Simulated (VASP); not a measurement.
# PtS (P4_2/mmc) in VASP: notebook

The runs below take PtS through single point, with PBEsol, r2SCAN.

All numbers are computed with VASP 6.6.1; they aren't measurements. Logs are shortened: lines on timing, memory, paths and dates and some standing lists are left out, and cuts for length are marked.

**1. The structure**

It takes space group P4_2/mmc (No. 131, tetragonal). The conventional cell has a = 3.474 Å, b = 3.474 Å, c = 6.068 Å, α = 90.00°, β = 90.00°, γ = 90.00°. Around Pt (site symmetry mmm) lie 4 S at 2.31 Å. S (site symmetry -4m2) is surrounded by 4 Pt at 2.31 Å.

The cell comes from a database or a generator and needn't be the stable form of this composition.

**2. Single point, PBEsol**

Contents of INCAR:

```
PREC = Accurate
ENCUT = 700
EDIFF = 1E-7
ISMEAR = 0
SIGMA = 0.02
LREAL = F
LASPH = T
NELM = 100
ALGO = Normal
ISIF = 2
LWAVE = F
LCHARG = F
GGA = PS
```

Contents of KPOINTS:

```
Automatic mesh
0
Gamma
  10 10 6
```

Contents of POSCAR:

```
PtS
1.0
    3.4740500000      0.0000000000      0.0000000000
    0.0000000000      3.4740500000      0.0000000000
    0.0000000000      0.0000000000      6.0683000000
Pt S
2 2
Direct
    0.5000000000      1.0000000000      0.5000000000
    1.0000000000      0.5000000000      0.0000000000
    1.0000000000      0.0000000000      0.7500000000
    0.0000000000      0.0000000000      0.2500000000
```

Potentials or basis: VASP PAW PBE potentials, release 64 (Pt, S).

Command:

```bash
> cat potpaw_PBE.64/Pt/POTCAR potpaw_PBE.64/S/POTCAR > POTCAR
> mpirun -np 1 vasp_std > vasp.out
```

OUTCAR:

```text
PREC = Accurate
   ENCUT = 700
   EDIFF = 1E-7
   ISMEAR = 0
   LREAL = F
   LASPH = T
   NELM = 100
   ISIF = 2
   GGA = PS

 ion  position               nearest neighbor table
   1  0.500  0.000  0.500-   3 2.31   4 2.31   3 2.31   4 2.31
   2  0.000  0.500  0.000-   3 2.31   4 2.31   3 2.31   4 2.31
   3  0.000  0.000  0.750-   1 2.31   2 2.31   2 2.31   1 2.31
   4  0.000  0.000  0.250-   1 2.31   2 2.31   2 2.31   1 2.31

  LATTYP: Found a simple tetragonal cell.
 ALAT       =     3.4740500000
 C/A-ratio  =     1.7467509103

  Lattice vectors:

 A1 = (   3.4740500000,   0.0000000000,   0.0000000000)
 A2 = (   0.0000000000,   3.4740500000,   0.0000000000)
 A3 = (   0.0000000000,   0.0000000000,   6.0683000000)

Analysis of symmetry for initial positions (statically):
=====================================================================
 Subroutine PRICEL returns:
 Original cell was already a primitive cell.

 Routine SETGRP: Setting up the symmetry group for a
 simple tetragonal supercell.

 Subroutine GETGRP returns: Found 16 space group operations
 (whereof  8 operations were pure point group operations)
 out of a pool of 16 trial point group operations.

The static configuration has the point symmetry D_2h.
 The point group associated with its full space group is D_4h.

Analysis of symmetry for dynamics (positions and initial velocities):
=====================================================================
 Subroutine PRICEL returns:
 Original cell was already a primitive cell.

 Routine SETGRP: Setting up the symmetry group for a
 simple tetragonal supercell.

 Subroutine GETGRP returns: Found 16 space group operations
 (whereof  8 operations were pure point group operations)
 out of a pool of 16 trial point group operations.

The dynamic configuration has the point symmetry D_2h.
 The point group associated with its full space group is D_4h.

 Subroutine INISYM returns: Found 16 space group operations
 (whereof  8 operations are pure point group operations),
 and found     1 'primitive' translations

----------------------------------------------------------------------------------------

                                     Primitive cell

  volume of cell :      73.2385

  direct lattice vectors                    reciprocal lattice vectors
     3.474050000  0.000000000  0.000000000     0.287848477  0.000000000  0.000000000
     0.000000000  3.474050000  0.000000000     0.000000000  0.287848477  0.000000000
     0.000000000  0.000000000  6.068300000     0.000000000  0.000000000  0.164790798

  length of vectors
     3.474050000  3.474050000  6.068300000     0.287848477  0.287848477  0.164790798

  position of ions in fractional coordinates (direct lattice)
     0.500000000  0.000000000  0.500000000
     0.000000000  0.500000000  0.000000000
     0.000000000  0.000000000  0.750000000
     0.000000000  0.000000000  0.250000000

  ion indices of the primitive-cell ions
   primitive index   ion index
                 1           1
                 2           2
                 3           3
                 4           4

----------------------------------------------------------------------------------------

 KPOINTS: Automatic mesh

Automatic generation of k-mesh.
 Grid dimensions read from file:
 generate k-points for:   10   10    6

 Generating k-lattice:

  Cartesian coordinates                     Fractional coordinates (reciprocal lattice)
     0.028784848  0.000000000  0.000000000     0.100000000  0.000000000  0.000000000
     0.000000000  0.028784848  0.000000000     0.000000000  0.100000000  0.000000000
     0.000000000  0.000000000  0.027465133     0.000000000  0.000000000  0.166666667

  Length of vectors
     0.028784848  0.028784848  0.027465133

  Shift w.r.t. Gamma in fractional coordinates (k-lattice)
     0.000000000  0.000000000  0.000000000

 Subroutine IBZKPT returns following result:
 ===========================================

 Found     84 irreducible k-points:

 Following reciprocal coordinates:
            Coordinates               Weight
  0.000000  0.000000  0.000000      1.000000
  0.100000  0.000000  0.000000      4.000000
  0.200000  0.000000  0.000000      4.000000
  0.300000  0.000000  0.000000      4.000000
  0.400000  0.000000  0.000000      4.000000
  0.500000  0.000000  0.000000      2.000000
[... 16 lines left out ...]
  0.100000  0.000000  0.166667      8.000000
  0.200000  0.000000  0.166667      8.000000
 [... further k-points ...]
   k-points           NKPTS =     84   k-points in BZ     NKDIM =     84   number of bands    NBANDS=     20
   number of dos      NEDOS =    301   number of ions     NIONS =      4
   total plane-waves  NPLWV =  48600
   dimension x,y,z NGX =    30 NGY =   30 NGZ =   54
   dimension x,y,z NGXF=    60 NGYF=   60 NGZF=  108
   ions per type =               2   2
   NGX,Y,Z   is equivalent  to a cutoff of  14.36, 14.36, 14.79 a.u.
   NGXF,Y,Z  is equivalent  to a cutoff of  28.71, 28.71, 29.59 a.u.
 SYSTEM =  unknown system
   PREC   = accura    normal or accurate (medium, high low for compatibility)
   ISTART =      0    job   : 0-new  1-cont  2-samecut
   ICHARG =      2    charge: 1-file 2-atom 10-const
   ISPIN  =      1    spin polarized calculation?
   LNONCOLLINEAR =      F non collinear calculations
   LSORBIT =      F    spin-orbit coupling
   LASPH  =      T    aspherical Exc in radial PAW
   ENCUT  =  700.0 eV  51.45 Ry    7.17 a.u.   7.49  7.49 13.09*2*pi/ulx,y,z
   NELM   =    100;   NELMIN=  2; NELMDL= -5     # of ELM steps
   EDIFF  = 0.1E-06   stopping-criterion for ELM
   LREAL  =      F    real-space projection
   EDIFFG = 0.1E-05   stopping-criterion for IOM
   NSW    =      0    number of steps for IOM
   IBRION =     -1    ionic relax: 0-MD 1-quasi-New 2-CG
   NFREE  =      0    steps in history (QN), initial steepest desc. (CG)
   ISIF   =      2    stress and relaxation
   ISYM   =      2    0-nonsym 1-usesym 2-fastsym
   POTIM  = 0.5000    time-step for ionic-motion
   TEBEG  =    0.0;   TEEND  =   0.0 temperature during run
   PSTRESS=    0.0 pullay stress
   NELECT =      32.0000    total number of electrons
   NUPDOWN=      -1.0000    fix difference up-down
   EMIN   =  10.00;   EMAX   =-10.00  energy-range for DOS
   EFERMI =   0.00;   METHOD = LEGACY
   ISMEAR =     0;   SIGMA  =   0.02  broadening in eV -4-tet -1-fermi 0-gaus
   EFERMI_NEDOS =   21; number of points for ismear=-14 and -15
   IALGO  =     38    algorithm
   IMIX   =      4    mixing-type and parameters
     AMIX     =   0.40;   BMIX     =  1.00
     AMIX_MAG =   1.60;   BMIX_MAG =  1.00
  volume/ion in A,a.u.               =      18.31       123.56
  Fermi-wavevector in a.u.,A,eV,Ry     =   1.242258  2.347527 20.996574  1.543205
  Thomas-Fermi vector in A             =   2.376620
   LORBIT       =      0    0 simple, 1 ext, 2 COOP (PROOUT), +10 PAW based schemes
   GGA     = PS    functional components
   LHFCALC =     F    Hartree Fock is set to
   AEXX    =    0.0000 exact exchange contribution
   IVDW    =     0    specifies the selected vdW correction
   LEPSILON=     F    determine dielectric tensor
   LRPA    =     F    only Hartree local field effects (RPA)
 non-spin polarized calculation
 Gauss-broadening in eV      SIGMA  =   0.02
  energy-cutoff  :      700.00
  volume of cell :       73.24
 maximum number of plane-waves:      3122
 NGX is ok and might be reduce to    30
   NGX = 15   NGY = 15   NGZ = 27

 number of electron      31.9999999 magnetization

 Free energy of the ion-electron system (eV)
  ---------------------------------------------------
  ext. energy  EPLUGINS =         0.00000000
  ---------------------------------------------------
  free energy    TOTEN  =       -24.48503651 eV

  energy without entropy =      -24.48503651  energy(sigma->0) =      -24.48503651

 E-fermi :   6.9280     XC(G=0): -11.1342

 val. band max:        6.8373178587   @ k =   0.5000   0.5000   0.0000
 cond. band min:       7.2929822273   @ k =   0.5000   0.5000   0.0000
 fundamental gap:      0.4556643686
 Fermi energy:         6.9279800479

 k-point     1 :       0.0000    0.0000    0.0000
  band No.  band energies     occupation
      1      -8.7270      2.00000
      2      -6.4718      2.00000
      3      -2.2014      2.00000
      4       0.4106      2.00000
      5       0.4106      2.00000
      6       2.4111      2.00000
[... 12 lines left out ...]
     19      10.5558      0.00000
     20      11.9636      0.00000

 k-point     2 :       0.1000    0.0000    0.0000
  band No.  band energies     occupation
      1      -8.6518      2.00000
      2      -6.4961      2.00000
      3      -2.0998      2.00000
      4       0.4330      2.00000
      5       0.4473      2.00000
      6       2.3090      2.00000
[... 12 lines left out ...]
     19      10.7802      0.00000
     20      12.3401      0.00000

 k-point     3 :       0.2000    0.0000    0.0000
  band No.  band energies     occupation
      1      -8.4454      2.00000
      2      -6.5597      2.00000
      3      -1.8153      2.00000
      4       0.4929      2.00000
      5       0.5763      2.00000
      6       1.5951      2.00000
[... 12 lines left out ...]
     19      11.0766      0.00000
     20      11.5818      0.00000

 k-point     4 :       0.3000    0.0000    0.0000
  band No.  band energies     occupation
      1      -8.1675      2.00000
      2      -6.6382      2.00000
      3      -1.4137      2.00000
      4       0.5693      2.00000
      5       0.6634      2.00000
      6       0.8283      2.00000
[... 429 lines left out ...]
 k-point    23 :       0.1000    0.0000    0.1667
  band No.  band energies     occupation
      1      -8.5546      2.00000
      2      -6.7360      2.00000
      3      -1.7296      2.00000
      4       0.4422      2.00000
      5       0.4612      2.00000
      6       2.1835      2.00000
[... 12 lines left out ...]
     19      11.1554      0.00000
     20      12.4782      0.00000

 k-point    24 :       0.2000    0.0000    0.1667
  band No.  band energies     occupation
      1      -8.3598      2.00000
      2      -6.7485      2.00000
      3      -1.5301      2.00000
      4       0.4854      2.00000
      5       0.6018      2.00000
      6       1.5920      2.00000
[... 12 lines left out ...]
     19      11.5053      0.00000
     20      12.0799      0.00000

 [... further k-points ...]

------------------------ aborting loop because EDIFF is reached ----------------------------------------

  FORCE on cell =-STRESS in cart. coord.  units (eV):
  Direction    XX          YY          ZZ          XY          YZ          ZX
  --------------------------------------------------------------------------------------
  -------------------------------------------------------------------------------------
  Total        0.0042585      0.0042585      0.0043051      0.0000000      0.0000000      0.0000000
  in kB        0.0931596      0.0931596      0.0941798      0.0000000      0.0000000      0.0000000
  external PRESSURE =       0.0934997 kB  Pullay stress =       0.0000000 kB

 VOLUME and BASIS-vectors are now :
 -----------------------------------------------------------------------------
  energy-cutoff  :      700.00
  volume of cell :       73.24
      direct lattice vectors                 reciprocal lattice vectors
     3.474050000  0.000000000  0.000000000     0.287848477  0.000000000  0.000000000
     0.000000000  3.474050000  0.000000000     0.000000000  0.287848477  0.000000000
     0.000000000  0.000000000  6.068300000     0.000000000  0.000000000  0.164790798

 POSITION                                       TOTAL-FORCE (eV/Angst)
 -----------------------------------------------------------------------------------
      1.73703      0.00000      3.03415         0.000000      0.000000     -0.000000
      0.00000      1.73703      0.00000         0.000000      0.000000     -0.000000
      0.00000      0.00000      4.55122         0.000000      0.000000      0.000000
      0.00000      0.00000      1.51707        -0.000000     -0.000000      0.000000
 -----------------------------------------------------------------------------------
    total drift:                                0.000000      0.000000     -0.000000

  FREE ENERGIE OF THE ION-ELECTRON SYSTEM (eV)
  ---------------------------------------------------
  free  energy   TOTEN  =       -24.4850365098 eV

  energy  without entropy=      -24.4850365098  energy(sigma->0) =      -24.48503651
```

Wall time 2.5 min (1 thread of Intel Xeon Platinum 8259CL at 2.50GHz (Skylake/Cascade Lake), shared host); peak memory 0.32 GiB.

Results:

```yaml
Free_energy: -24.4850 eV
Pressure: 0.0 GPa
Band_gap_on_the_k_mesh: 0.46 eV, direct
```

Levels at points of the mesh, in eV from the valence-band top:
| k point | band 13 | band 14 | band 15 | band 16 | band 17 | band 18 | band 19 | band 20 |
| --- | --- | --- | --- | --- | --- | --- | --- | --- |
| (0.00, 0.00, 0.00) | -2.19 | -1.96 | -1.87 | -1.47 | 3.51 | 3.51 | 3.72 | 5.13 |
| (0.50, 0.00, 0.00) | -2.15 | -0.95 | -0.45 | -0.35 | 1.25 | 2.68 | 2.83 | 5.01 |
| (0.50, 0.50, 0.00) | -2.40 | -1.93 | 0.00 | 0.00 | 0.46 | 1.16 | 4.32 | 5.85 |
| (0.00, 0.00, 0.50) | -2.03 | -2.03 | -0.33 | -0.33 | 1.47 | 1.47 | 5.72 | 5.72 |
| (0.50, 0.00, 0.50) | -2.06 | -1.91 | -1.86 | -0.53 | 2.16 | 3.55 | 3.75 | 5.68 |
| (0.50, 0.50, 0.50) | -1.13 | -1.13 | -0.21 | -0.21 | 1.70 | 1.70 | 3.26 | 3.26 |

Caveat: the PAW data sets were made with another functional, which shifts forces and pressure a little; spin-orbit coupling is left out, which moves the levels of the heavy elements. Expect the measured gap to be larger: semilocal functionals such as PBEsol lack the derivative discontinuity.

**3. Single point, PBEsol**

Changes to INCAR since step 2:

```diff
@@ -1,3 +1,3 @@
 PREC = Accurate
-ENCUT = 700
+ENCUT = 520
 EDIFF = 1E-7
```

Contents of KPOINTS:

```
Automatic mesh
0
Gamma
  16 16 10
```

POSCAR is that of step 2.

Potentials or basis: VASP PAW PBE potentials, release 64 (Pt, S).

Command:

```bash
> cat potpaw_PBE.64/Pt/POTCAR potpaw_PBE.64/S/POTCAR > POTCAR
> mpirun -np 1 vasp_std > vasp.out
```

Wall time 5.8 min (1 thread of Intel Xeon Platinum 8259CL at 2.50GHz (Skylake/Cascade Lake), shared host); peak memory 0.45 GiB.

The run converged. Its results:

| Property | Result |
| --- | --- |
| Free energy | -24.4846 eV |
| Pressure | -0.1 GPa |
| Band gap on the k mesh | 0.46 eV, direct |

Levels at points of the mesh, in eV from the valence-band top:
| k point | band 12 | band 13 | band 14 | band 15 | band 16 | band 17 | band 18 | band 19 | band 20 |
| --- | --- | --- | --- | --- | --- | --- | --- | --- | --- |
| (0.00, 0.00, 0.00) | -2.22 | -2.19 | -1.96 | -1.87 | -1.47 | 3.51 | 3.51 | 3.72 | 5.13 |
| (0.50, 0.00, 0.00) | -2.38 | -2.15 | -0.95 | -0.45 | -0.35 | 1.25 | 2.68 | 2.83 | 5.01 |
| (0.50, 0.50, 0.00) | -2.40 | -2.40 | -1.93 | 0.00 | 0.00 | 0.46 | 1.16 | 4.32 | 5.85 |
| (0.00, 0.00, 0.50) | -2.30 | -2.03 | -2.03 | -0.33 | -0.33 | 1.47 | 1.47 | 5.72 | 5.72 |
| (0.50, 0.00, 0.50) | -2.39 | -2.06 | -1.91 | -1.86 | -0.53 | 2.16 | 3.55 | 3.75 | 5.68 |
| (0.50, 0.50, 0.50) | -2.47 | -1.13 | -1.13 | -0.21 | -0.21 | 1.70 | 1.70 | 3.26 | 3.26 |

Caveat: the PAW data sets were made with another functional, which shifts forces and pressure a little; spin-orbit coupling is left out, which moves the levels of the heavy elements.

**4. Single point, PBEsol**

Changes to INCAR since step 3:

```diff
@@ -4,3 +4,3 @@
 ISMEAR = 0
-SIGMA = 0.02
+SIGMA = 0.5
 LREAL = F
```

Contents of KPOINTS:

```
Automatic mesh
0
Gamma
  10 10 6
```

POSCAR is that of step 3.

Command:

```bash
> cat potpaw_PBE.64/Pt/POTCAR potpaw_PBE.64/S/POTCAR > POTCAR
> mpirun -np 1 vasp_std > vasp.out
```

It took 2 min on 1 thread of Intel Xeon Platinum 8259CL at 2.50GHz (Skylake/Cascade Lake), shared host; peak memory 0.25 GiB.

Results (log left out):

```
Free energy            : -24.4943 eV
Pressure               : 0.2 GPa
Band gap on the k mesh : 0.48 eV, direct
```

Stress tensor (GPa, compression positive):
```
0.05 0.00 0.00
0.00 0.05 0.00
0.00 0.00 0.41
```

Levels at points of the mesh, in eV from the valence-band top:
```tsv
k point	band 12	band 13	band 14	band 15	band 16	band 17	band 18	band 19	band 20
(0.00, 0.00, 0.00)	-2.21	-2.18	-1.95	-1.86	-1.45	3.53	3.53	3.73	5.14
(0.50, 0.00, 0.00)	-2.36	-2.14	-0.94	-0.44	-0.33	1.26	2.70	2.85	5.02
(0.50, 0.50, 0.00)	-2.38	-2.38	-1.92	0.00	0.00	0.48	1.16	4.35	5.85
(0.00, 0.00, 0.50)	-2.28	-2.02	-2.02	-0.31	-0.31	1.50	1.50	5.74	5.74
(0.50, 0.00, 0.50)	-2.37	-2.04	-1.90	-1.86	-0.53	2.18	3.57	3.76	5.70
(0.50, 0.50, 0.50)	-2.45	-1.12	-1.12	-0.21	-0.21	1.72	1.72	3.27	3.27
```

Caveat: the PAW data sets were made with another functional, which shifts forces and pressure a little; spin-orbit coupling is left out, which moves the levels of the heavy elements.

(Continued in part 2 of 2.)
